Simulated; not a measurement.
Density of states of H4BrN

```
CELL_PARAMETERS angstrom
4.00000 0.00000 0.00000
0.00000 4.00000 0.00000
0.00000 0.00000 4.00000
ATOMIC_POSITIONS crystal
H 0.14800 0.14800 0.14800
H 0.14800 0.85200 0.85200
H 0.85200 0.85200 0.14800
H 0.85200 0.14800 0.85200
Br 0.50000 0.50000 0.50000
N 0.00000 0.00000 0.00000
```

The cell is COD entry 1008127, as deposited and not checked against the literature; nothing was relaxed.

The calculation used an electronic-structure code, DFT, PBE, all-electron LAPW, scalar-relativistic.

Settings: a Γ-centred 5×5×5 k mesh, Fermi–Dirac smearing of 0.02 eV, basis error target 1 meV/atom, no spin polarisation.

States per eV and cell, averaged over 0.4 eV, from -8.3 to 5.9 eV, with energies (bin centres) from the valence-band top; empty bins are left out. The partial columns, the largest 5 alone, are projections on Löwdin-orthogonalised atomic shells (those that the program's projection atoms carry: the occupied ones and, for some elements, an empty d or f shell; other empty shells have no column), summed over atoms of an element. Weights on diffuse s and p shells depend on that basis and aren't pure angular character.

```json
{"E (eV)": "-8.2", "total": "0.70", "Br 4p": "0.01", "N 2p": "0.46", "H 1s": "0.21", "N 2s": "0.00", "Br 4s": "0.00"}
{"E (eV)": "-7.8", "total": "14.16", "Br 4p": "0.12", "N 2p": "9.54", "H 1s": "4.09", "N 2s": "0.00", "Br 4s": "0.15"}
{"E (eV)": "-7.4", "total": "0.14", "Br 4p": "0.00", "N 2p": "0.10", "H 1s": "0.04", "N 2s": "0.00", "Br 4s": "0.00"}
{"E (eV)": "-1.8", "total": "0.14", "Br 4p": "0.12", "N 2p": "0.00", "H 1s": "0.01", "N 2s": "0.01", "Br 4s": "0.00"}
{"E (eV)": "-1.4", "total": "3.82", "Br 4p": "3.48", "N 2p": "0.10", "H 1s": "0.13", "N 2s": "0.07", "Br 4s": "0.00"}
{"E (eV)": "-1.0", "total": "3.41", "Br 4p": "3.16", "N 2p": "0.10", "H 1s": "0.08", "N 2s": "0.03", "Br 4s": "0.00"}
{"E (eV)": "-0.6", "total": "4.05", "Br 4p": "3.84", "N 2p": "0.11", "H 1s": "0.05", "N 2s": "0.01", "Br 4s": "0.00"}
{"E (eV)": "-0.2", "total": "3.59", "Br 4p": "3.46", "N 2p": "0.07", "H 1s": "0.04", "N 2s": "0.00", "Br 4s": "0.00"}
{"E (eV)": "4.6", "total": "0.02", "Br 4p": "0.00", "N 2p": "0.00", "H 1s": "0.01", "N 2s": "0.01", "Br 4s": "0.00"}
{"E (eV)": "5.0", "total": "0.08", "Br 4p": "0.00", "N 2p": "0.00", "H 1s": "0.04", "N 2s": "0.02", "Br 4s": "0.00"}
{"E (eV)": "5.4", "total": "0.21", "Br 4p": "0.01", "N 2p": "0.00", "H 1s": "0.11", "N 2s": "0.05", "Br 4s": "0.01"}
{"E (eV)": "5.8", "total": "0.39", "Br 4p": "0.02", "N 2p": "0.01", "H 1s": "0.20", "N 2s": "0.08", "Br 4s": "0.01"}
```

Question: Which of the resolved shells contributes most in the top eV of the valence band?

Answer: Br 4p, with 95 % of all states there; N 2p follows with 2 %.

Cost: the run behind this (6 atoms in its input) took 16 s on 2 threads (processor not recorded). The program was a development build.
